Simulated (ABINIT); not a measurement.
# CuO (Tenorite) (C2/c) in ABINIT: further runs, part 2 of 2

ABINIT 10.8.3 (patched build). The steps go on from the part before.

## 4. Single point, PBE

run.abi

```
# Pseudopotentials
pp_dirpath "./"
pseudos "Cu.upf, O.upf"

# Structure
acell 3*1.0 Angstrom
rprim
     2.3418500000    -1.7113000000     0.0000000000
     2.3418500000     1.7113000000     0.0000000000
    -0.8500274268     0.0000000000     5.0578693947
ntypat 2
znucl 29 8
natom 4
typat 1 1 2 2
xcart
     1.4095680449    -1.6169441585     4.7789939651
     2.2127275625     1.6169441585     0.0000000000
     3.2207158487     0.5277705733     7.1684909476
     4.0238753662    -0.5277705733     2.3894969825
chkprim 0
chksymtnons 0
tolsym 1.0e-6

# Plane-wave basis
ecut 1251.723767 eV

# k points
kptopt 1
ngkpt 8 8 4
nshiftk 1
shiftk 0.0 0.0 0.0

# Exchange and correlation
ixc 11

# Bands and occupations
nband 30
occopt 3
tsmear 0.05 eV

# SCF cycle
nstep 100
tolvrs 1.0e-10

# Output
iomode 3
prtwf 0
prtden 0
prteig 0
prtebands 0
```

Potentials or basis: PseudoDojo NC SR PBE v0.4.1 standard.

Started as:

```sh
$ abinit run.abi > log 2>&1
```

It converged, with:

```yaml
Free_energy: -11216.9063 eV
Pressure: 5.5 GPa
Largest_force: 0.288 eV/Å
Band_gap_on_the_k_mesh: none (metal or under the smearing width)
Valence_electrons_inside_the_program's_atomic_spheres: Cu 17.30; O 6.20
```

Forces on the atoms (eV/Å):
```
Cu   0.000  0.000  0.000
Cu   0.000  0.000  0.000
O    0.000 -0.288  0.000
O    0.000  0.288  0.000
```

Stress tensor (GPa, compression positive):
```
 5.18  0.00 -1.00
 0.00  6.88  0.00
-1.00  0.00  4.54
```

Levels at points of the mesh, in eV from the Fermi level:
| k point | band 21 | band 22 | band 23 | band 24 | band 25 | band 26 | band 27 | band 28 | band 29 | band 30 |
| --- | --- | --- | --- | --- | --- | --- | --- | --- | --- | --- |
| (0.00, 0.00, 0.00) | -2.33 | -2.15 | -2.09 | -1.60 | 0.20 | 0.92 | 1.68 | 5.98 | 8.08 | 13.31 |
| (0.50, 0.00, 0.00) | -1.99 | -1.54 | -1.49 | -1.35 | -0.02 | 0.23 | 4.80 | 6.25 | 6.88 | 11.28 |
| (0.50, 0.50, 0.00) | -2.07 | -2.06 | -1.65 | -1.15 | -0.62 | 1.04 | 3.28 | 7.03 | 8.44 | 9.94 |
| (0.00, 0.00, 0.50) | -2.17 | -2.17 | -1.49 | -1.49 | 0.22 | 0.22 | 3.88 | 3.88 | 11.63 | 11.63 |
| (0.50, 0.00, 0.50) | -2.14 | -2.08 | -1.66 | -1.54 | -0.09 | 0.73 | 5.05 | 6.47 | 8.00 | 8.50 |
| (0.50, 0.50, 0.50) | -1.61 | -1.61 | -1.25 | -1.25 | -0.43 | -0.43 | 5.16 | 5.16 | 8.95 | 8.95 |

Caveat: the run has no spin polarisation; semilocal functionals often make such compounds metallic where correlation or magnetic order opens a gap, which also shifts bond lengths.

## 5. Single point, PBEsol

run.abi

```
# Pseudopotentials
pp_dirpath "./"
pseudos "Cu.upf, O.upf"

# Structure
acell 2.9004842893 2.9004842893 5.1288 Angstrom
rprim
     0.8073996500    -0.5900049196     0.0000000000
     0.8073996500     0.5900049196     0.0000000000
    -0.1657361228     0.0000000000     0.9861701362
ntypat 2
znucl 29 8
natom 4
typat 1 1 2 2
xred
     0.5000000000     0.0000000000     0.5000000000
     0.0000000000     0.5000000000     0.0000000000
     0.4184000000     0.5816000000     0.7500000000
     0.5816000000     0.4184000000     0.2500000000
chkprim 0
chksymtnons 0
tolsym 1.0e-6

# Plane-wave basis
ecut 1142.878222 eV

# k points
kptopt 1
ngkpt 8 8 4
nshiftk 1
shiftk 0.0 0.0 0.0

# Exchange and correlation
ixc -116133

# Bands and occupations
nband 30
occopt 3
tsmear 0.05 eV

# SCF cycle
nstep 100
tolvrs 1.0e-10

# Output
iomode 3
prtwf 0
prteig 0
prtebands 0
prtden 1
prtvha 1
prtvclmb 1
prtpot 1
prtelf 1
```

Potentials or basis: PseudoDojo NC SR PBEsol v0.4.1 standard.

Started as:

```sh
$ abinit run.abi > log 2>&1
```

run.abo:

```text
.Version 10.8.3 of ABINIT
 Symmetries : space group C2/c (# 15); Bravais mC (1-face-center monocl.)
================================================================================
 Values of the parameters that define the memory need of the present run
     intxc =       0    ionmov =       0      iscf =       7    lmnmax =       6
     lnmax =       6     mgfft =      60  mpssoang =       3    mqgrid =    3001
     natom =       4  nloc_mem =       1    nspden =       1   nspinor =       1
    nsppol =       1      nsym =       4    n1xccc =    2501    ntypat =       2
    occopt =       3   xclevel =       2
       mpw =        3580          nfft =       61440          nkpt =          78
================================================================================
================================================================================

--------------------------------------------------------------------------------
------------- Echo of variables that govern the present computation ------------
--------------------------------------------------------------------------------
 -outvars: echo values of preprocessed input variables --------
            acell      5.4811209393E+00  5.4811209393E+00  9.6920273546E+00 Bohr
              amu      6.35460000E+01  1.59994000E+01
          chkprim           0
      chksymtnons           0
             ecut      4.20000000E+01 Hartree
                       outvar_i_n : Printing only first  50 k-points.
              ixc     -116133
                       outvar_i_n : Printing only first  50 k-points.
         kptrlatt        8    0    0      0    8    0      0    0    4
          kptrlen      3.87681094E+01
            natom           4
            nband          30
            ngfft          32      32      60
             nkpt          78
            nstep         100
             nsym           4
           ntypat           2
                       prtocc : prtvol=0, do not print more k-points.
           occopt           3
        prtebands           0
           prteig           0
           prtelf           1
           prtpot           1
         prtvclmb           1
           prtvha           1
[... 178 lines left out ...]
 frms,max,avg= 1.5859332E-01 3.8847271E-01   0.000E+00  0.000E+00  0.000E+00 e/A
 length scales=  5.481120939275  5.481120939275  9.692027354556 bohr
              =  2.900484289300  2.900484289300  5.128800000000 angstroms
 Fermi (or HOMO) energy (hartree) =   0.25404   Average Vxc (hartree)=  -0.46329
 Eigenvalues (hartree) for nkpt=  78  k points:
 kpt#   1, nband= 30, wtk=  0.00391, kpt=  0.0000  0.0000  0.0000 (reduced coord)
  -3.87083   -3.87081   -2.31732   -2.31731   -2.31582   -2.31550   -2.30056   -2.30054
  -0.47795   -0.42761   -0.05131    0.04630    0.06163    0.13293    0.13692    0.13727
   0.14283    0.14669    0.15274    0.16033    0.16871    0.17538    0.17771    0.19587
   0.26160    0.28818    0.31355    0.46859    0.54910    0.73835
      occupation numbers for kpt#   1
   2.00000    2.00000    2.00000    2.00000    2.00000    2.00000    2.00000    2.00000
   2.00000    2.00000    2.00000    2.00000    2.00000    2.00000    2.00000    2.00000
   2.00000    2.00000    2.00000    2.00000    2.00000    2.00000    2.00000    2.00000
   0.03220    0.00000    0.00000    0.00000    0.00000    0.00000
 prteigrs : prtvol=0 or 1, do not print more k-points.

--- !EnergyTerms
iteration_state     : {dtset: 1, }
comment             : Components of total free energy in Hartree
kinetic             :  1.95996377857672E+02
hartree             :  1.35116731504216E+02
xc                  : -5.43586918388114E+01
Ewald energy        : -2.48584466339233E+02
psp_core            :  1.01850681161483E+01
local_psp           : -3.78070969844591E+02
non_local_psp       : -7.20899132515807E+01
internal            : -4.11805863796179E+02
'-kT*entropy'       : -6.60117780264828E-04
total_energy        : -4.11806523913959E+02
total_energy_eV     : -1.12058263808376E+04
band_energy         : -4.10611605345798E+01
...

 Cartesian components of stress tensor (hartree/bohr^3)
  sigma(1 1)=  1.60010517E-04  sigma(3 2)=  0.00000000E+00
  sigma(2 2)=  4.71454354E-05  sigma(3 1)=  1.20852502E-05
  sigma(3 3)=  2.04662471E-04  sigma(2 1)=  0.00000000E+00

-Cartesian components of stress tensor (GPa)         [Pressure= -4.0387E+00 GPa]
- sigma(1 1)=  4.70767194E+00  sigma(3 2)=  0.00000000E+00
- sigma(2 2)=  1.38706660E+00  sigma(3 1)=  3.55560336E-01
- sigma(3 3)=  6.02137779E+00  sigma(2 1)=  0.00000000E+00

== END DATASET(S) ==============================================================
================================================================================

 -outvars: echo values of variables after computation  --------
            acell      5.4811209393E+00  5.4811209393E+00  9.6920273546E+00 Bohr
           etotal     -4.1180652391E+02
            fcart      9.7996896693E-20 -0.0000000000E+00  1.6469395197E-20
                       9.7996896693E-20 -0.0000000000E+00  1.6469395197E-20
                      -3.3104716131E-19 -7.5545913913E-03 -4.8790872272E-20
                       1.3505336792E-19  7.5545913913E-03  1.5852081879E-20
            rprim      8.0739965000E-01 -5.9000491960E-01  0.0000000000E+00
                       8.0739965000E-01  5.9000491960E-01  0.0000000000E+00
                      -1.6573612280E-01  0.0000000000E+00  9.8617013620E-01
           strten      1.6001051692E-04  4.7145435383E-05  2.0466247134E-04
                       0.0000000000E+00  1.2085250198E-05  0.0000000000E+00
           xangst      7.4591128670E-01 -8.5564999995E-01  2.5289346973E+00
                       1.1709250000E+00  8.5564999995E-01  0.0000000000E+00
                       1.7043294300E+00  2.7928415999E-01  3.7934020459E+00
                       2.1293431434E+00 -2.7928415999E-01  1.2644673486E+00
             xred      5.0000000000E-01 -9.8115307744E-18  5.0000000000E-01
                      -3.1404831634E-17  5.0000000000E-01  0.0000000000E+00
                       4.1840000000E-01  5.8160000000E-01  7.5000000000E-01
                       5.8160000000E-01  4.1840000000E-01  2.5000000000E-01
 Calculation completed.
```

What came out:

| Quantity | Value |
| --- | --- |
| Free energy | -11205.8264 eV |
| Pressure | -4.0 GPa |
| Largest force | 0.388 eV/Å |
| Band gap on the k mesh | none (metal or under the smearing width) |
| Valence electrons inside the program's atomic spheres | Cu 17.30; O 6.18 |

Forces in eV/Å, atoms in the order of the input:
```
Cu   0.000  0.000  0.000
Cu   0.000  0.000  0.000
O    0.000 -0.388  0.000
O    0.000  0.388  0.000
```

Stress tensor (GPa, compression positive):
```
-4.71  0.00 -0.36
 0.00 -1.39  0.00
-0.36  0.00 -6.02
```

Caveat: the run has no spin polarisation; semilocal functionals often make such compounds metallic where correlation or magnetic order opens a gap, which also shifts bond lengths. With open d or f shells a metallic result of PBEsol can be an artefact of self-interaction; +U or a hybrid may open a gap.

## 6. Single point, LDA

Edit run.abi of step 5 so:

```diff
@@ -24,3 +24,3 @@
 # Plane-wave basis
-ecut 1142.878222 eV
+ecut 1034.032677 eV
 
@@ -33,3 +33,3 @@
 # Exchange and correlation
-ixc -116133
+ixc 7
 
@@ -38,3 +38,3 @@
 occopt 3
-tsmear 0.05 eV
+tsmear 0.00183747
 
@@ -47,8 +47,5 @@
 prtwf 0
+prtden 0
 prteig 0
 prtebands 0
-prtden 1
-prtvha 1
-prtvclmb 1
-prtpot 1
-prtelf 1
+enunit 2
```

Potentials or basis: PseudoDojo NC SR LDA v0.4.1 standard.

Started as:

```sh
$ abinit run.abi > log 2>&1
```

run.abo:

```text
.Version 10.8.3 of ABINIT
 Symmetries : space group C2/c (# 15); Bravais mC (1-face-center monocl.)
================================================================================
 Values of the parameters that define the memory need of the present run
     intxc =       0    ionmov =       0      iscf =       7    lmnmax =       6
     lnmax =       6     mgfft =      54  mpssoang =       3    mqgrid =    3001
     natom =       4  nloc_mem =       1    nspden =       1   nspinor =       1
    nsppol =       1      nsym =       4    n1xccc =    2501    ntypat =       2
    occopt =       3   xclevel =       1
       mpw =        3079          nfft =       55296          nkpt =          78
================================================================================
================================================================================

--------------------------------------------------------------------------------
------------- Echo of variables that govern the present computation ------------
[... 250 lines left out ...]
            acell      5.4811209393E+00  5.4811209393E+00  9.6920273546E+00 Bohr
           etotal     -4.1185472338E+02
            fcart     -0.0000000000E+00 -0.0000000000E+00  4.1267562957E-32
                      -0.0000000000E+00 -0.0000000000E+00  4.1267562957E-32
                      -4.7333735693E-19 -9.6363282025E-03 -4.3474399806E-20
                       4.7333735693E-19  9.6363282025E-03  4.3474399806E-20
            rprim      8.0739965000E-01 -5.9000491960E-01  0.0000000000E+00
                       8.0739965000E-01  5.9000491960E-01  0.0000000000E+00
                      -1.6573612280E-01  0.0000000000E+00  9.8617013620E-01
           strten      7.1271236284E-04  5.3946614011E-04  7.7145353715E-04
                       0.0000000000E+00 -1.2484084039E-05  0.0000000000E+00
           xangst      7.4591128670E-01 -8.5564999995E-01  2.5289346973E+00
                       1.1709250000E+00  8.5564999995E-01  0.0000000000E+00
                       1.7043294300E+00  2.7928415999E-01  3.7934020459E+00
                       2.1293431434E+00 -2.7928415999E-01  1.2644673486E+00
             xred      5.0000000000E-01 -2.3689318582E-17  5.0000000000E-01
                      -3.4291229366E-17  5.0000000000E-01  0.0000000000E+00
                       4.1840000000E-01  5.8160000000E-01  7.5000000000E-01
                       5.8160000000E-01  4.1840000000E-01  2.5000000000E-01
 Calculation completed.
```

What came out:

```
Free energy                                           : -11207.1380 eV
Largest force                                         : 0.496 eV/Å
Band gap on the k mesh                                : none (metal or under the smearing width)
Valence electrons inside the program's atomic spheres : Cu 17.30; O 6.17
```

Forces on the atoms (eV/Å):
```
Cu   0.000  0.000  0.000
Cu   0.000  0.000  0.000
O    0.000 -0.496  0.000
O    0.000  0.496  0.000
```

Caveat: the cutoff is too short for stress, so the log's stress isn't used; the run has no spin polarisation; semilocal functionals often make such compounds metallic where correlation or magnetic order opens a gap, which also shifts bond lengths. With open d or f shells a metallic result of LDA can be an artefact of self-interaction; +U or a hybrid may open a gap.

## 7. Summary

| level | potentials or basis | cutoff (eV) | gap on the mesh (eV) | pressure (GPa) | largest force (eV/Å) |
| --- | --- | --- | --- | --- | --- |
| LDA | PseudoDojo NC SR LDA v0.4.1 standard | 1034 | none | - | 0.50 |
| PBE | PseudoDojo NC SR PBE v0.4.1 standard | 1252 | none | 5.5 | 0.29 |
| PBEsol | PseudoDojo NC SR PBEsol v0.4.1 standard | 1143 | none | -4.0 | 0.39 |

Alike in all rows: task single point; no spin polarisation; cell as given; k mesh 8 × 8 × 4; smearing fermi-dirac 0.05 eV.

Caveats: the run has no spin polarisation; semilocal functionals often make such compounds metallic where correlation or magnetic order opens a gap, which also shifts bond lengths.

Absolute energies hang on the potentials; compare differences alone.
